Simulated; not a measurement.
Runs of the program on SnAs. It takes space group Fm-3m (No. 225, cubic). Conventional cell: a = 5.681 Å, b = 5.681 Å, c = 5.681 Å, α = 90.00°, β = 90.00°, γ = 90.00°. Sn (site symmetry m-3m) is surrounded by 6 As at 2.84 Å. As (site symmetry m-3m) is surrounded by 6 Sn at 2.84 Å.

```tsv
level	pressure (GPa)	relaxed volume (Å³/atom)
BLYP+D4	0.0	(a)
LDA	0.0	22.81
PBEsol+D4	0.0	22.79
RPBE+D4	0.0	23.07
```

Alike in all rows: task relaxation of cell and atoms; potentials or basis all-electron LAPW, scalar-relativistic; no spin polarisation; cell relaxed; k mesh 8 × 8 × 8; smearing fermi-dirac 0.05 eV; basis error allowed 0.001 eV/atom.

**Question.** Estimate the missing entries.

**Answer.** (a) 24.27.

Runs at the PBE level aren't shown here.

Timing: 4 timed runs behind this (inputs of 2 atoms) took 6 to 8 s of wall time each, on one thread of AMD EPYC 9R45 (Zen 5). The hosts were shared, so the times are rough. The program was a development build.
